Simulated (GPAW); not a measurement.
# Sr3SnO: single point with PBE

Crystal: Sr3SnO.

```xyz
5
Lattice="5.1200 0.0000 0.0000 0.0000 5.1200 0.0000 0.0000 0.0000 5.1200" Properties=species:S:1:pos:R:3 pbc="T T T"
Sn    0.0000    0.0000    0.0000
Sr    2.5600    2.5600    0.0000
Sr    2.5600    0.0000    2.5600
Sr    0.0000    2.5600    2.5600
O     2.5600    2.5600    2.5600
```

| Property | Result |
| --- | --- |
| Program | GPAW 26.7.0 |
| Task | single point |
| Functional | PBE |
| Potentials or basis | GPAW PAW data sets (gpaw-data 1.2.1) |
| Cutoff | 800 eV |
| Basis | pw |
| k mesh | 5 × 5 × 5 |
| Occupations | fermi-dirac, width 0.05 eV |
| Spin | no spin polarisation |
| Maxiter | 150 |

```yaml
Pressure: 1.7 GPa
Band_gap_on_the_k_mesh: none (metal or under the smearing width)
```

Levels at points of the mesh, in eV from the Fermi level:
```
           k point  band 22  band 23  band 24  band 25  band 26  band 27  band 28  band 29
(0.00, 0.00, 0.00)    -3.55    -0.17    -0.17     0.05     0.05     0.05     0.61     0.61
```

It took 61 s on 1 thread of Arm Neoverse V1, with other jobs on the host, peak memory 0.27 GiB.
